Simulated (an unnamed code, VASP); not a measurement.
## One calculation of Al3Pt2, two programs

File INCAR:

```
SYSTEM = Al3Pt2
ALGO = Normal
EDIFF = 1E-7
ENCUT = 520
GGA = PE
ISIF = 2
ISMEAR = 0
LASPH = .True.
LCHARG = .False.
LREAL = .False.
LWAVE = .False.
NBANDS = 22
NELM = 100
PREC = Accurate
SIGMA = 0.1
```

Contents of KPOINTS:

```
k-points
0
Gamma
  6 6 4
  0 0 0
```

The input POSCAR:

```
Al3Pt2
1.0
    4.2071400000      0.0000000000      0.0000000000
   -2.1035700000      3.6434900000      0.0000000000
    0.0000000000      0.0000000000      5.1889620000
Al Pt
3 2
Direct
    0.0000000000      0.0000000000      0.0000000000
    0.3333330000      0.6666670000      0.6468300000
    0.6666670000      0.3333330000      0.3531700000
    0.3333330000      0.6666670000      0.1661260000
    0.6666670000      0.3333330000      0.8338750000
```

Input for the unnamed code:

```yaml
crystal:
  lattice:
    - [4.20714, 0.0, 0.0]
    - [-2.10357, 3.64349, 0.0]
    - [0.0, 0.0, 5.188962]
  atoms:
    - { symbol: Al, position: [0.0, 0.0, 0.0] }
    - { symbol: Al, position: [0.333333, 0.666667, 0.64683] }
    - { symbol: Al, position: [0.666667, 0.333333, 0.35317] }
    - { symbol: Pt, position: [0.333333, 0.666667, 0.166126] }
    - { symbol: Pt, position: [0.666667, 0.333333, 0.833875] }
basis:
  ecutwfc: 420
kpoints:
  mp_grid: { grid: [6, 6, 4] }
hamiltonian:
  xc: pbe
scf:
  occupations: { method: gaussian, width: 0.1 }
output:
  forces: true
  stress: true
  eigenvalues: true
```

The cell comes from a database or a generator and needn't be the stable form of this composition.

Alike in both runs: task single point; functional PBE; k mesh 6 × 6 × 4; occupations gaussian, width 0.1 eV; no spin polarisation.

|  | VASP | unnamed code |
| --- | --- | --- |
| version | VASP 6.6.1 | unnamed code |
| potentials or method | VASP PAW PBE potentials, release 64 (Al, Pt) | scalar-relativistic, plane waves, PAW |
| plane-wave cutoff (eV) | 520 | 420 |
| valence electrons in the cell | 29 | 45 |

The unnamed code gave:

| Item | Value |
| --- | --- |
| gap on the k mesh at the Fermi level (eV) | none |
| pressure (GPa) | 4.1 |
| largest component of the traceless stress (GPa) | 0.18 |
| rms of the force components (eV/Å) | 0.027 |

Task: Estimate VASP's values.

Result: gap on the k mesh at the Fermi level (eV): none; pressure (GPa): 3.9; largest component of the traceless stress (GPa): 0.19; rms of the force components (eV/Å): 0.029.

Atom by atom the forces differ by 0.003 eV/Å (rms over components). A gap of «none» marks a metal or a gap that the smearing closes. With one functional, cell and mesh, what is left measures potentials, basis and numerics. The two sets of potentials don't hold the same shells in valence. The unnamed code warned: «structure_snapped_to_symmetry».

Spin-orbit coupling is left out, which matters for the levels of Pt.
